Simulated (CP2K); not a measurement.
# MnBr2 (P-3m1) in CP2K: settings compared

The runs below take MnBr2 through band structure, with PBEsol, LDA, r2SCAN.

Program: CP2K 2026.2. These are calculated values, not measurements. Logs are shortened: lines on timing, memory, paths and dates and some standing lists are left out, and cuts for length are marked.

## 1. Starting point

Symmetry: P-3m1, No. 164, trigonal system. Conventional cell: a = 3.820 Å, b = 3.820 Å, c = 6.190 Å, α = 90.00°, β = 90.00°, γ = 120.00°. Br (site symmetry 3m) has 3 Mn at 2.69 Å as nearest neighbours. Around Mn (site symmetry -3m) lie 6 Br at 2.69 Å.

## 2. Band structure, PBEsol, collinear spin, ferromagnetic start

Input file mnbr2_bands.inp:

```
&GLOBAL
  PROJECT mnbr2_bands
  RUN_TYPE ENERGY_FORCE
  PRINT_LEVEL LOW
&END GLOBAL
&FORCE_EVAL
  METHOD QS
  STRESS_TENSOR ANALYTICAL
  &DFT
    BASIS_SET_FILE_NAME BASIS_MOLOPT_UZH
    BASIS_SET_FILE_NAME BASIS_MOLOPT_UCL
    POTENTIAL_FILE_NAME POTENTIAL_UZH
    UKS T
    MULTIPLICITY 6
    &MGRID
      CUTOFF 500
      REL_CUTOFF 60
      NGRIDS 4
    &END MGRID
    &QS
      METHOD GPW
      EPS_DEFAULT 1.0E-10
    &END QS
    &KPOINTS
      SCHEME MONKHORST-PACK 8 8 5
      GAMMA_CENTERED T
      SYMMETRY T
      SYMMETRY_BACKEND SPGLIB
    &END KPOINTS
    &SCF
      SCF_GUESS ATOMIC
      EPS_SCF 1.0E-6
      MAX_SCF 150
      ADDED_MOS 15 20
      CHOLESKY OFF
      EPS_EIGVAL 1.0E-7
      &DIAGONALIZATION ON
        ALGORITHM STANDARD
      &END DIAGONALIZATION
      &MIXING ON
        METHOD PULAY_MIXING
        ALPHA 0.4
        BETA 1.5
        NBUFFER 6
      &END MIXING
      &SMEAR ON
        METHOD FERMI_DIRAC
        ELECTRONIC_TEMPERATURE 116.05
      &END SMEAR
    &END SCF
    &XC
      &XC_FUNCTIONAL
        &PBE
          PARAMETRIZATION PBESOL
        &END PBE
      &END XC_FUNCTIONAL
    &END XC
    &PRINT
      &KPOINTS ON
      &END KPOINTS
      &MULLIKEN ON
      &END MULLIKEN
      &MO ON
        ENERGIES T
        OCCUPATION_NUMBERS T
        &EACH
          QS_SCF 0
        &END EACH
        ADD_LAST NUMERIC
      &END MO
      &BAND_STRUCTURE
        FILE_NAME bands.bs
        ADDED_MOS 2
        &KPOINT_SET
          UNITS B_VECTOR
          NPOINTS 10
          SPECIAL_POINT GAMMA 0.00000000 0.00000000 0.00000000
          SPECIAL_POINT M 0.50000000 0.00000000 0.00000000
          SPECIAL_POINT K 0.33333333 0.33333333 0.00000000
          SPECIAL_POINT GAMMA 0.00000000 0.00000000 0.00000000
          SPECIAL_POINT A 0.00000000 0.00000000 0.50000000
          SPECIAL_POINT L 0.50000000 0.00000000 0.50000000
          SPECIAL_POINT H 0.33333333 0.33333333 0.50000000
          SPECIAL_POINT A 0.00000000 0.00000000 0.50000000
        &END KPOINT_SET
        &KPOINT_SET
          UNITS B_VECTOR
          NPOINTS 10
          SPECIAL_POINT L 0.50000000 0.00000000 0.50000000
          SPECIAL_POINT M 0.50000000 0.00000000 0.00000000
        &END KPOINT_SET
        &KPOINT_SET
          UNITS B_VECTOR
          NPOINTS 10
          SPECIAL_POINT K 0.33333333 0.33333333 0.00000000
          SPECIAL_POINT H 0.33333333 0.33333333 0.50000000
        &END KPOINT_SET
      &END BAND_STRUCTURE
    &END PRINT
  &END DFT
  &SUBSYS
    &CELL
      ABC 3.8200000000 3.8200000000 6.1900000000
      ALPHA_BETA_GAMMA 90.0000000000 90.0000000000 119.9999999997
      PERIODIC XYZ
    &END CELL
    &COORD
      SCALED
      Br  0.6666666667 0.3333333333 0.7500000000
      Br  0.3333333333 0.6666666667 0.2500000000
      Mn  0.0000000000 0.0000000000 0.0000000000
    &END COORD
    &KIND Br
      BASIS_SET TZVP-MOLOPT-PBE-GTH-q7
      POTENTIAL GTH-PBE-q7
    &END KIND
    &KIND Mn
      BASIS_SET TZVP-MOLOPT-SR-GTH-q15
      POTENTIAL GTH-PBE-q15
      POTENTIAL_FILE_NAME GTH_POTENTIALS
      MAGNETIZATION 4.0
    &END KIND
    &PRINT
      &ATOMIC_COORDINATES ON
      &END ATOMIC_COORDINATES
      &CELL ON
      &END CELL
    &END PRINT
  &END SUBSYS
  &PRINT
    &FORCES ON
    &END FORCES
    &STRESS_TENSOR ON
    &END STRESS_TENSOR
  &END PRINT
&END FORCE_EVAL
```

Potentials or basis: POTENTIAL_UZH Br GTH-PBE-q7; GTH_POTENTIALS Mn GTH-PBE-q15; TZVP-MOLOPT-PBE-GTH, TZVP-MOLOPT-SR-GTH basis.

Started as:

```bash
OMP_NUM_THREADS=1 cp2k.psmp -i mnbr2_bands.inp -o mnbr2_bands.out
```

mnbr2_bands.out:

```text

 CP2K| version string:                                       CP2K version 2026.2
 CP2K| Input file name                                           mnbr2_bands.inp

 GLOBAL| Force Environment number                                              1
 GLOBAL| Basis set file name                                    BASIS_MOLOPT_UZH
 GLOBAL| Potential file name                                       POTENTIAL_UZH
 GLOBAL| MM Potential file name                                     MM_POTENTIAL
 GLOBAL| Coordinate file name                                      __STD_INPUT__
 GLOBAL| Method name                                                        CP2K
 GLOBAL| Project name                                                mnbr2_bands
 GLOBAL| Run type                                                   ENERGY_FORCE
 GLOBAL| FFT library                                                       FFTW3
[... 5 lines left out ...]
 GLOBAL| Global print level                                                  LOW
 GLOBAL| Total number of message passing processes                             1
 GLOBAL| Number of threads for this process                                    1
 GLOBAL| CPU model name                                                  UNKNOWN

 CELL| Volume [angstrom^3]:                                            78.225439
 CELL| Vector a [angstrom]:       3.820     0.000     0.000   |a| =     3.820000
 CELL| Vector b [angstrom]:      -1.910     3.308     0.000   |b| =     3.820000
 CELL| Vector c [angstrom]:       0.000     0.000     6.190   |c| =     6.190000
 CELL| Angle (b,c), alpha [degree]:                                    90.000000
 CELL| Angle (a,c), beta  [degree]:                                    90.000000
 CELL| Angle (a,b), gamma [degree]:                                   120.000000
 CELL| Numerically orthorhombic:                                              NO
 CELL| Periodicity                                                           XYZ

 CELL_REF| Volume [angstrom^3]:                                        78.225439
 CELL_REF| Vector a [angstrom     3.820     0.000     0.000   |a| =     3.820000
 CELL_REF| Vector b [angstrom    -1.910     3.308     0.000   |b| =     3.820000
 CELL_REF| Vector c [angstrom     0.000     0.000     6.190   |c| =     6.190000
 CELL_REF| Angle (b,c), alpha [degree]:                                90.000000
 CELL_REF| Angle (a,c), beta  [degree]:                                90.000000
 CELL_REF| Angle (a,b), gamma [degree]:                               120.000000
 CELL_REF| Numerically orthorhombic:                                          NO
 CELL_REF| Periodicity                                                       XYZ
[... 9 lines left out ...]
 TOTAL NUMBERS AND MAXIMUM NUMBERS

  Total number of            - Atomic kinds:                                   2
                             - Atoms:                                          3
                             - Shell sets:                                     3
                             - Shells:                                        25
                             - Primitive Cartesian functions:                 14
                             - Cartesian basis functions:                     77
                             - Spherical basis functions:                     69

  Maximum angular momentum of- Orbital basis functions:                        3
                             - Local part of the GTH pseudopotential:          2
                             - Non-local part of the GTH pseudopotential:      4

 MODULE QUICKSTEP: ATOMIC COORDINATES IN ANGSTROM

   Atom Kind Element         X             Y             Z       Z(eff)     Mass
      1    1 Br   35      1.910000      1.102739      4.642500   7.0000  79.9040
      2    1 Br   35     -0.000000      2.205478      1.547500   7.0000  79.9040
      3    2 Mn   25      0.000000      0.000000      0.000000  15.0000  54.9380

 SCF PARAMETERS         Density guess:                                    ATOMIC
                        --------------------------------------------------------
                        max_scf:                                             150
                        max_scf_history:                                       0
                        max_diis:                                              4
[... 5 lines left out ...]
                        --------------------------------------------------------
                        level_shift [a.u.]:                             0.000000
                        added MOs                                        15   20
                        --------------------------------------------------------
                        Mixing method:                              PULAY_MIXING
[... 78 lines left out ...]
 Number of orbital functions:                                                 69
 Number of independent orbital functions:                                     69

 SCF WAVEFUNCTION OPTIMIZATION

  Step     Update method      Time    Convergence         Total energy    Change
  ------------------------------------------------------------------------------
     1 NoMix/Diag. 0.40E+00    2.0     1.14398549      -130.8334184203 -1.31E+02
     2 Pulay/Diag. 0.40E+00    2.3     0.01358394      -131.0220996139 -1.89E-01
     3 Pulay/Diag. 0.40E+00    2.3     0.03068054      -130.9163956781  1.06E-01
     4 Pulay/Diag. 0.40E+00    2.3     0.01261320      -130.8956057509  2.08E-02
     5 Pulay/Diag. 0.40E+00    2.3     0.00418412      -130.8371893112  5.84E-02
     6 Pulay/Diag. 0.40E+00    2.3     0.00450408      -130.8382432756 -1.05E-03
     7 Pulay/Diag. 0.40E+00    2.3     0.00240866      -130.8259244707  1.23E-02
     8 Pulay/Diag. 0.40E+00    2.3     0.00125737      -130.8199324294  5.99E-03
     9 Pulay/Diag. 0.40E+00    2.3     0.00016950      -130.8284318581 -8.50E-03
    10 Pulay/Diag. 0.40E+00    2.3     0.00042222      -130.8235353455  4.90E-03
    11 Pulay/Diag. 0.40E+00    2.3     0.00054648      -130.8211951872  2.34E-03
    12 Pulay/Diag. 0.40E+00    2.3     0.00034927      -130.8221614896 -9.66E-04
    13 Pulay/Diag. 0.40E+00    2.2     0.00006831      -130.8221105854  5.09E-05
    14 Pulay/Diag. 0.40E+00    2.3     0.00002618      -130.8213087467  8.02E-04
    15 Pulay/Diag. 0.40E+00    2.3     0.00000889      -130.8215158771 -2.07E-04
    16 Pulay/Diag. 0.40E+00    2.3     0.00001174      -130.8215865918 -7.07E-05
    17 Pulay/Diag. 0.40E+00    2.3     0.00000290      -130.8216223623 -3.58E-05
    18 Pulay/Diag. 0.40E+00    2.3     0.00000017      -130.8215757902  4.66E-05

  *** SCF run converged in    18 steps ***

  Electronic density on regular grids:        -28.9999999915        0.0000000085
  Core density on regular grids:               28.9999999975       -0.0000000025
  Total charge density on r-space grids:        0.0000000060
  Total charge density g-space grids:           0.0000000060

  Overlap energy of the core charge distribution:               0.00000000000003
  Self energy of the core charge distribution:               -229.13602716728016
  Core Hamiltonian energy:                                     60.56554431528203
  Hartree energy:                                              54.44104049671917
  Exchange-correlation energy:                                -16.69213343492951
  Electronic entropic energy:                                  -0.00000000000000
  Fermi energy:                                                 0.14776658778357

  Total energy:                                              -130.82157579020847
  Total energy (extrapolated to T->0):                       -130.82157579020847

 MO| ALPHA EIGENVALUES AND OCCUPATION NUMBERS FOR K POINT 1
 MO|
 MO|  Index      Eigenvalue [a.u.]        Eigenvalue [eV]             Occupation
 MO|      1              -2.953571             -80.370766               1.000000
 MO|      2              -1.700006             -46.259512               1.000000
 MO|      3              -1.699970             -46.258537               1.000000
 MO|      4              -1.699779             -46.253335               1.000000
 MO|      5              -0.403854             -10.989436               1.000000
 MO|      6              -0.403152             -10.970327               1.000000
[... 531 lines left out ...]
 MO|     31               0.821930              22.365863               0.000000
 MO|     32               0.864919              23.535643               0.000000
 MO| Sum:                                                              12.000000
 MO| E(Fermi):            0.147767 a.u.          4.020933 eV
 MO| Band gap:            0.145718 a.u.          3.965192 eV

 [... the levels of further k-points ...]

  Integrated spin density:                                          4.9999999922
  Integrated absolute spin density:                                 5.0000162751

 !-----------------------------------------------------------------------------!
                     Mulliken Population Analysis

 #  Atom  Element  Kind  Atomic population (alpha,beta) Net charge  Spin moment
       1     Br       1         3.585705     3.479285    -0.064990     0.106420
       2     Br       1         3.585705     3.479285    -0.064989     0.106420
       3     Mn       2         9.828590     5.041430     0.129979     4.787160
 # Total charge and spin       17.000000    12.000000    -0.000000     5.000000

 !-----------------------------------------------------------------------------!

 KPOINTS| Band Structure Calculation
 KPOINTS| Number of k-point sets                                               3
 KPOINTS| Number of added MOs/bands                                            2
 KPOINTS| Number of k-points in set    1                                      71
 KPOINTS| In units of b-vector [2pi/Bohr]
 KPOINTS| Special point     1       GAMMA     0.000000     0.000000     0.000000
 KPOINTS| Special point     2           M     0.500000     0.000000     0.000000
 KPOINTS| Special point     3           K     0.333333     0.333333     0.000000
 KPOINTS| Special point     4       GAMMA     0.000000     0.000000     0.000000
 KPOINTS| Special point     5           A     0.000000     0.000000     0.500000
 KPOINTS| Special point     6           L     0.500000     0.000000     0.500000
 KPOINTS| Special point     7           H     0.333333     0.333333     0.500000
 KPOINTS| Special point     8           A     0.000000     0.000000     0.500000
 KPOINTS| Number of k-points in set    2                                      11
 KPOINTS| In units of b-vector [2pi/Bohr]
 KPOINTS| Special point     1           L     0.500000     0.000000     0.500000
 KPOINTS| Special point     2           M     0.500000     0.000000     0.000000
 KPOINTS| Number of k-points in set    3                                      11
 KPOINTS| In units of b-vector [2pi/Bohr]
 KPOINTS| Special point     1           K     0.333333     0.333333     0.000000
 KPOINTS| Special point     2           H     0.333333     0.333333     0.500000

 ENERGY| Total FORCE_EVAL ( QS ) energy [hartree]           -130.821584527439853

 FORCES| Atomic forces [hartree/bohr]
 FORCES|   Atom     x               y               z               |f|
 FORCES|      1 -4.40536953E-07  2.58257784E-07  5.94646253E-03   5.94646255E-03
 FORCES|      2  4.40085718E-07 -2.58357416E-07 -5.94646503E-03   5.94646505E-03
 FORCES|      3  4.49996839E-10  9.23904549E-11  2.14118895E-09   2.18991399E-09
 FORCES| Sum    -1.23796648E-12 -7.24236143E-12 -3.61172981E-10
 FORCES| Total atomic force                                       3.61247708E-10

 STRESS| Analytical stress tensor [bar]
 STRESS|                        x                   y                   z
 STRESS|      x       -9.37317037981E+03   1.90840658559E+00   4.42605839257E-01
 STRESS|      y        1.90840658559E+00  -9.37096013285E+03  -2.84167675037E-01
 STRESS|      z        4.42605839257E-01  -2.84167675037E-01  -1.05983629252E+04
 STRESS| 1/3 Trace                                            -9.78083114597E+03
 STRESS| Determinant                                          -9.30913588400E+11

 STRESS| Eigenvectors and eigenvalues of the analytical stress tensor [bar]
 STRESS|                        1                   2                   3
 STRESS| Eigenvalues  -1.05983631512E+04  -9.37427032302E+03  -9.36985996364E+03
 STRESS|      x          -0.000361615507      0.866350777850      0.499435880722
 STRESS|      y           0.000232081683     -0.499435827218      0.866350853078
 STRESS|      z           0.999999907686      0.000429195822     -0.000020460407
```

Wall time 47 s (1 thread of Arm Neoverse V1, shared host); peak memory 0.44 GiB.

Results:

```
Free energy      : -3559.8364 eV
Pressure         : -1.0 GPa
Largest force    : 0.306 eV/Å
Net moment       : 5.00 μB per cell
Absolute moment  : 5.00 μB per cell
Site moments     : Br +0.11; Mn +4.79 μB
Mulliken charges : Br -0.06; Mn +0.13 e
```

Forces in eV/Å, atoms in the order of the input:
```
Br   0.000  0.000  0.306
Br   0.000  0.000 -0.306
Mn   0.000  0.000  0.000
```

Caveat: Mulliken charges move with the basis; the potentials were made for another functional, which shifts forces and pressure; the cell's inner coordinates are idealised or old, which leaves forces on the atoms; this functional lacks dispersion, which binds the layers, so the pressure and a relaxed spacing across them are unreliable; the basis of atomic orbitals isn't converged, which shifts pressures, moduli and gaps.

(Part 1 of 3 ends here.)
